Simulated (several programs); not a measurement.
What each method gives for HfS₂ (P-3m1)

Measured values to be reproduced:
- volume: 22.26 Å³ an atom (from the lattice constants; a, hexagonal cell; a printed reference work on crystal structures and lattice constants of layered hexagonal compounds)

HfS₂ (P-3m1) from a database structure, relaxed with r2SCAN+rVV10 in the unnamed code, was computed with several methods. Space group P-3m1 (No. 164), trigonal; a = 3.630 Å, c = 5.879 Å in the conventional setting, 22.36 Å³ an atom. Hf has 6 S at 2.54 Å; S has 3 Hf at 2.54 Å. (Simulation; spin polarisation is off.)

```
CELL_PARAMETERS angstrom
3.63025 0.00000 0.00000
-1.81512 3.14388 0.00000
0.00000 0.00000 5.87871
ATOMIC_POSITIONS crystal
Hf 0.00000 0.00000 0.00000
S 0.66667 0.33333 0.75538
S 0.33333 0.66667 0.24462
```

Gaps and times are for a single point on this cell; volume and bulk modulus come from each method's own relaxation or energy curve at fixed shape, which is too stiff where a cell has free coordinates or axes. Times are rough, from shared hosts (Arm Neoverse V1; NVIDIA H100 80GB HBM3). A double dagger marks a value from a curve with shape and coordinates held. PM7 (MOPAC), GFN1-xTB (tblite), GFN2-xTB (tblite) treat a cluster of cells at its zone centre, which samples few k points: where these miss a band edge, the gap comes out too large for that reason alone. Gaps from k meshes are read at a limited set of points (mesh, symmetry points, PBE's band edges), so each method's own least gap may be somewhat smaller. xTB and the PM methods were fitted mostly to molecules, and can miss a solid's gap by electronvolts. Minimal bases can be far off for gaps. Times of the plane-wave ladder aren't listed, since it ran on unlike processors and cards. Curves at held shape can't give the bulk modulus of a layered or molecular crystal, so none is listed. GLLB-SC's gap includes the derivative discontinuity. G0W0 is at finite bands, cutoff and mesh. d marks a direct gap, i an indirect one (no mark: not told apart), a dash a value that wasn't computed or didn't pass its checks.

```json
{"method": "PBE-D3(BJ)", "kind": "semilocal", "gap (eV)": "–", "own volume (Å³/atom)": "21.66", "bulk modulus (GPa)": "–", "atoms computed": "3", "processor time": "–"}
{"method": "r2SCAN+rVV10", "kind": "semilocal", "gap (eV)": "–", "own volume (Å³/atom)": "22.36", "bulk modulus (GPa)": "–", "atoms computed": "3", "processor time": "–"}
{"method": "PBE-D4", "kind": "semilocal", "gap (eV)": "–", "own volume (Å³/atom)": "22.13", "bulk modulus (GPa)": "–", "atoms computed": "3", "processor time": "–"}
{"method": "light PBE (260 eV and a coarse mesh)", "kind": "light plane-wave", "gap (eV)": "1.00 i", "own volume (Å³/atom)": "22.89‡", "bulk modulus (GPa)": "–", "atoms computed": "3", "processor time": "1.4 s"}
{"method": "GFN1-xTB (tblite)", "kind": "tight binding", "gap (eV)": "0.96", "own volume (Å³/atom)": "22.95‡", "bulk modulus (GPa)": "–", "atoms computed": "cluster", "processor time": "–"}
{"method": "GFN2-xTB (tblite)", "kind": "tight binding", "gap (eV)": "0.66", "own volume (Å³/atom)": "–", "bulk modulus (GPa)": "–", "atoms computed": "cluster", "processor time": "–"}
{"method": "PBE", "kind": "semilocal", "gap (eV)": "1.03 i", "own volume (Å³/atom)": "–", "bulk modulus (GPa)": "–", "atoms computed": "3", "processor time": "–"}
{"method": "LDA", "kind": "semilocal", "gap (eV)": "0.87 i", "own volume (Å³/atom)": "–", "bulk modulus (GPa)": "–", "atoms computed": "3", "processor time": "–"}
{"method": "PBE/SZV (CP2K)", "kind": "small basis", "gap (eV)": "0.73 i", "own volume (Å³/atom)": "20.42‡", "bulk modulus (GPa)": "–", "atoms computed": "3", "processor time": "–"}
{"method": "r2SCAN", "kind": "semilocal", "gap (eV)": "1.34 i", "own volume (Å³/atom)": "–", "bulk modulus (GPa)": "–", "atoms computed": "3", "processor time": "–"}
{"method": "PBE/DZVP (CP2K)", "kind": "small basis", "gap (eV)": "1.14 i", "own volume (Å³/atom)": "22.39‡", "bulk modulus (GPa)": "–", "atoms computed": "3", "processor time": "–"}
{"method": "PM7 (MOPAC)", "kind": "semi-empirical", "gap (eV)": "5.61", "own volume (Å³/atom)": "–", "bulk modulus (GPa)": "–", "atoms computed": "cluster", "processor time": "–"}
{"method": "GLLB-SC (GPAW)", "kind": "model potential", "gap (eV)": "2.10", "own volume (Å³/atom)": "–", "bulk modulus (GPa)": "–", "atoms computed": "3", "processor time": "–"}
{"method": "PBE/single zeta (GPAW)", "kind": "small basis", "gap (eV)": "1.03 i", "own volume (Å³/atom)": "–", "bulk modulus (GPa)": "–", "atoms computed": "3", "processor time": "–"}
{"method": "PBE+SOC", "kind": "semilocal", "gap (eV)": "1.02 i", "own volume (Å³/atom)": "–", "bulk modulus (GPa)": "–", "atoms computed": "3", "processor time": "–"}
{"method": "G0W0@HSE06 (220 eV screening cutoff)", "kind": "many-body", "gap (eV)": "2.32", "own volume (Å³/atom)": "–", "bulk modulus (GPa)": "–", "atoms computed": "3", "processor time": "–"}
{"method": "G0W0@r2SCAN (220 eV screening cutoff)", "kind": "many-body", "gap (eV)": "2.15", "own volume (Å³/atom)": "–", "bulk modulus (GPa)": "–", "atoms computed": "3", "processor time": "–"}
{"method": "G0W0@PBE (300 eV screening cutoff)", "kind": "many-body", "gap (eV)": "1.96", "own volume (Å³/atom)": "–", "bulk modulus (GPa)": "–", "atoms computed": "3", "processor time": "–"}
{"method": "HSE06", "kind": "hybrid", "gap (eV)": "1.85 i", "own volume (Å³/atom)": "–", "bulk modulus (GPa)": "–", "atoms computed": "3", "processor time": "–"}
{"method": "PBE0", "kind": "hybrid", "gap (eV)": "2.54 i", "own volume (Å³/atom)": "–", "bulk modulus (GPa)": "–", "atoms computed": "3", "processor time": "–"}
{"method": "G0W0@LDA (140 eV screening cutoff)", "kind": "many-body", "gap (eV)": "1.88", "own volume (Å³/atom)": "–", "bulk modulus (GPa)": "–", "atoms computed": "3", "processor time": "–"}
{"method": "G0W0@PBE0 (220 eV screening cutoff)", "kind": "many-body", "gap (eV)": "2.51", "own volume (Å³/atom)": "–", "bulk modulus (GPa)": "–", "atoms computed": "3", "processor time": "–"}
{"method": "r2SCANh", "kind": "hybrid", "gap (eV)": "1.90 i", "own volume (Å³/atom)": "–", "bulk modulus (GPa)": "–", "atoms computed": "3", "processor time": "–"}
{"method": "r2SCAN0", "kind": "hybrid", "gap (eV)": "2.76 i", "own volume (Å³/atom)": "–", "bulk modulus (GPa)": "–", "atoms computed": "3", "processor time": "–"}
{"method": "DDH-PBE0", "kind": "hybrid", "gap (eV)": "1.72 i", "own volume (Å³/atom)": "–", "bulk modulus (GPa)": "–", "atoms computed": "3", "processor time": "–"}
{"method": "HSE06+SOC", "kind": "hybrid", "gap (eV)": "1.84 i", "own volume (Å³/atom)": "–", "bulk modulus (GPa)": "–", "atoms computed": "3", "processor time": "–"}
```

Against HSE06 (1.85 eV) and with closed or daggered gaps left aside, the nearest gap at the points sampled is that of HSE06+SOC (-0.01 eV) and the farthest that of PM7 (MOPAC) (+3.76 eV). HSE06 is only a yardstick of convenience, and nearness to it can be luck.

Runs without a result: PM6 (MOPAC) (single point).

Comparison with experiment:
- Volume, measured 22.26 Å³ an atom: PBE-D3(BJ) -2.7 %, r2SCAN+rVV10 +0.5 %, PBE-D4 -0.6 %.
The calculations are for a static lattice; samples hold vibrations, temperature and, in optical gaps, excitons. A measured value is shown where most reports agree with it, and only for the quantities listed.

Only the rows marked +SOC include spin-orbit coupling.
